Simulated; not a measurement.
TiAu: the effect of target pressure

TiAu:

```xyz
2
Lattice="2.9865 0.0000 0.0000 -1.4932 2.5864 0.0000 0.0000 0.0000 4.5540" Properties=species:S:1:pos:R:3 pbc="T T T"
Au    0.0000    1.7242    2.2770
Ti    0.0000    0.0000    0.0000
```

Measurements of this composition are mostly on another form, of space group No. 51.

Alike in all runs:

* Program: an electronic-structure code
* Task: relaxation of cell and atoms
* Functional: PBEsol
* Potentials or basis: built-in PAW
* Cutoff: 420 eV (not typed: the program's choice for these potentials)
* k mesh: 10 × 10 × 6
* Occupations: fermi-dirac, width 0.05 eV
* Spin: no spin polarisation

Each run relaxes the cell or the atoms first.

```tsv
target pressure	relaxed volume (Å³/atom)
0 GPa	?
2 GPa	16.28
5 GPa	15.97
10 GPa	15.54
20 GPa	14.85
30 GPa	14.29
```

Question: What does the run with target pressure 0 GPa give?

Answer: Relaxed volume 16.52 Å³/atom.

Worked out: In Murnaghan's law V^(-B') rises as a straight line in P. The other rows fit best with B' = 4.7, V0 = 16.49 Å³/atom and B0 = 147 GPa, which gives 16.49 Å³/atom at 0 GPa, against the run's 16.52.

Caveats: the plane-wave basis is chosen anew once the cell has moved, so the energies of steps on either side of that aren't comparable; the PAW data sets come from PBE, with cores solved anew for the run's functional, which leaves a small shift of forces and pressure; the volume moved by over 15 % (some runs).

Timing: 6 timed runs behind this (PBEsol cell relaxation; inputs of 2 atoms) needed 14 to 24 s of wall time each (median 18 s), on 2 threads of AMD EPYC 7R43 (Zen 3). Launch command: `dft run input.yaml --threads 2 --pin off --max-ram 5632MiB --backend cpu --events-out ev --progress --plain --runs-dir out`. The hosts were shared, so the times are rough. The program was a development build.
